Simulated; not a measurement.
input.yaml

```yaml
crystal:
  lattice:
    - [0.0, 2.7431, 2.7431]
    - [2.7431, 0.0, 2.7431]
    - [2.7431, 2.7431, 0.0]
  atoms:
    - { symbol: Yb, position: [0.0, 0.0, 0.0], spin: 1.0 }
hamiltonian:
  xc: r2scan
  pseudopotentials:
    kind: paw
    paw:
      Yb: "pseudopotentials/Yb.paw"
basis:
  ecutwfc: 500
  fft_grid_basis: typed
kpoints:
  mp_grid: { grid: [10, 10, 10], shift: [0, 0, 0] }
magnetization:
  spin_polarized: true
scf:
  occupations: { method: fermi_dirac, width: 0.05 }
relax:
  max_steps: 60
  f_tol: 0.01
  cell: {}
```

Terminal output

```
Warning: where an SCF of this run starts from atoms to list the orders of its open shells, Yb (site 0, from 0) starts with 0.44 μB on its 4f shell and 0.44 μB on its 5d shell, in the place of the 1.00 μB that the deck gives it: its open shells can hold no more by Hund's first rule. To start from spheres of the given moment, type scf.initial_density.shell_occupations: []
Engine: dft, x86_64-unknown-linux-gnu
Pseudopotentials: kind: paw
Pseudopotential: Yb, paw, valence charge 24, recommended cutoff 500 eV (meta_gga) 
Functional definition: r2SCAN
  parameter k0 = 0.174
  parameter k1 = 0.065
  parameter a1 = 4.9479
  exchange = r2scan_x(k0 = k0, k1 = k1, a1 = a1)
  correlation = r2scan_c
Crystal: 1 atoms, lattice volume = 41.281 Å³
Basis set: ecut = 500 eV, 1067 PW (Γ), exchange–correlation on 120×120×120 points (64 copies of the dense FFT grid, shifted against one another)
Bands: 17, of which v1, the nominal top of the filled ones, is band 12 counted from 1 (11 counted from 0)
Symmetry: 48 space group operations
Space group: Fm-3m (ITA 225), of the structure as read, at distance tolerance 3.5e-5 Å
Magnetic group: BNS 225.116 (UNI 1618), of the structure as read, at distance tolerance 3.5e-5 Å
k-points: 47 of 1000
Non-local potential: Yb, projectors of the file, l = 0: 3, l = 1: 2, l = 2: 2, l = 3: 3
PAW form: soft (Blöchl's): semilocal exchange-correlation on the pseudo side does not see the compensation charge
PAW frozen core: Yb, regenerated for the run's functional (the file was generated under x = pbe(κ = 0.804, μ = 0.2195149727645171), c = pbe(β = 0.06672455060314922))
PAW one-centre angular grid: Yb, 2702 points (default); XC on 160 Gauss nodes
Initial density: superposition of atomic densities (chi_scale 0.1, normalization cell)
Starting moments: Σ|m| = 1 μB on 1 of 1 site
Initial wavefunctions: pseudopotential atomic-orbital guess
Functional: x = r2scan, c = r2scan; τ floored in thin density (d = 2e-4 eV/Å³)
iter 1 solved again at ethr=3.13e-4 eV; its pass at ethr=3.10e-3 eV (dr2=7.51e-2 eV) is discarded
SCF iter   1: F=—  HF=-13805.564534 eV  |F-HF|=—  |Δ(HF+E_count)|=         —  Δρ=2.49e-2 (↑1.81e-2 ↓2.49e-2)  dr2=7.52e-2  dr2_τ=1.54e-3  dr2_m=1.58e-1  M=0.377 μB ∫|m|=0.377 μB  β_m=0.53  ethr=3.13e-4  ⟨swp⟩=2.8  Hψ=11418  notcnv=0
Mixer restart at iter 1: flushing history
spin=Collinear: Kerker preconditioning applied to the charge; magnetization (m = ρ↑ − ρ↓) channel mixes plain (no charge-response kernel on spin).
...
SCF iter  14: F=-13805.839340 eV  HF=-13805.839340 eV  |F-HF|=5.46e-12  |Δ(HF+E_count)|=  2.91e-11  Δρ=2.40e-8 (↑2.40e-8 ↓1.12e-8)  dr2=2.49e-13  dr2_τ=5.05e-15  dr2_m=2.00e-14  M=-0.000 μB ∫|m|=0.000 μB  ethr=1.00e-12  ⟨swp⟩=5.0  Hψ=7741  notcnv=0
the starting moments were not kept: the SCF closed with an absolute magnetisation of 1.2e-6 μB, where they sum to 1 μB in size (1 site). That is at most 0.1 of that sum. Measured as dr2_m measures the in/out step, that magnetisation stands 9.2e-13 eV from none, at or under the dr2_threshold of 1.0e-11 eV: it is no larger than a step whose dr2_m would equal this threshold.
SCF 6 converged in 14 iterations: F = -13805.839340 eV  dr2 = 2.49e-13
relax step   6: F+E_penalty+E_count = -13805.83934001 eV  Δ(F+E_penalty+E_count) = +3.247e-4 eV  max|allowed force component| = 0.000e0 eV/Å  Δτ_max = 0.0000 Å  P = -0.020 GPa  Ω = 35.183 Å³  stress off target by 1.99e-2 GPa  SCF on the basis re-selected at this cell (its energy is not comparable with the rows above)  (14 SCF iters)
basis re-selected at this cell: Δ(F+E_penalty+E_count) = +3.247e-4 eV, ΔP = -0.015 GPa vs the last step (what re-selecting the basis moved, of the pressure what is left beyond the Pulay correction that the steps carried, after the strain that the cell walked since its last selection, with what the two solves' SCF thresholds leave and, on support functions, any second-order correction that the steps lacked; it is no measure of the basis error at this ecutwfc). The dense FFT grid was sized anew with the basis: this SCF ran on 27×27×27 points, the steps before it on 30×30×30, so part of this shift can come from that change (see relax.cell in the input reference). This SCF's stress stands 1.99e-2 GPa from its target on what of the cell is left free (relax.cell.stress_tol is 5.00e-2 GPa) and its largest allowed force component is 0.00e0 eV/Å (relax.f_tol is 1.00e-2 eV/Å): within both
SCF converged after 14 iterations
Stability not checked: this state was not tested for a lower state beside it, because the mixer in use, unlike msr1, does not test its closes by its own steps (another_mixer; see scf.mixing.algorithm and scf.lower_state_search)
Magnetization: -0.0000 μB (12.0000 up, 12.0000 down)
Absolute magnetization: 0.0000 μB (∫|ρ↑−ρ↓|, with the PAW one-centre terms)
Spin contamination: 0.0000 ħ² per cell (⟨S²⟩ above its minimum at these occupations)
Per-site moments (μB) at R_I (Å): [(-2.7665707490431166e-7, 1.517194379095448)]
Free energy (F): -13805.839340 eV
Harris-Foulkes:  -13805.839340 eV  (|F-HF|=5.46e-12)
Internal energy: -13805.827608 eV  (E = F + TS)
E sigma→0 (E₀):  -13805.833474 eV
Entropy (-TS):   -0.011732 eV (-11.732 meV/atom)
Fermi energy:    10.877239 eV
--- Per-component energies (eV) ---
  E_band       = -4.586529
  E_kinetic    = 354.625449
  E_local      = -6244.962088  (includes V_loc(G=0)·N_el)
  E_nonlocal   = 545.143462
  E_hartree    = 2717.366440
  E_xc         = -159.966144
  E_vxc        = -228.129816  (∫ρ·V_xc dr)
  E_paw        = -7363.455440  (= ΣΔE_a)
  E_vpaw       = 119.839133  (= ΣTr[D̂ρ^β])
  E_aug_tail   = 0.000002  (compensation charges beyond the density's cutoff)
  E_vtau       = 14.164500  (kinetic-family band-sum trace: ∫τ·v_τ [+ j·A + Jᵃ·Aᵃ] dr)
  E_ewald      = -3655.428495
  E_core_change = 0.849206  (= ΣΔE_core)
  E_smearing   = -0.011732  (= −TS)
  E_closure    = 0.000000  (closes the sum)
  Σ components = -13805.839340   (vs F -13805.839340, Δ=0.00e0)
--- Forces (eV/Å), atoms counted from 1 ---
  atom   1  Yb     0.00000000     0.00000000     0.00000000
  max |Σ_I F_I| component: 3.45e-31 eV/Å
--- Stress (GPa, compression-positive) ---
       -0.019889       0.000000       0.000000
        0.000000      -0.019889       0.000000
        0.000000       0.000000      -0.019889
  P = ⅓ Tr σ = -0.0199 GPa (-0.199 kbar)
--- Relaxed structure (5 steps of the walk, 5 accepted, 1 SCFs on fresh bases) ---
  F+E_penalty+E_count = -13805.83934001 eV   max|allowed force component| = 0.000e0 eV/Å   (the final SCF, on the basis selected at the relaxed cell)
  cell:  # Å, volume = 35.1833 Å³
    - [7.99336488757552e-34, 2.6007719608157696, 2.6007719608157696]
    - [2.600771960815769, 8.713384722235948e-34, 2.6007719608157696]
    - [2.600771960815769, 2.6007719608157696, 4.700779257301234e-34]
  atoms:
    - { symbol: Yb, position: [0.0, 0.0, 0.0] }
```

Timing: a run of the r2SCAN relaxation behind this took 22 s on 4 threads (processor not recorded). The program was a development build.
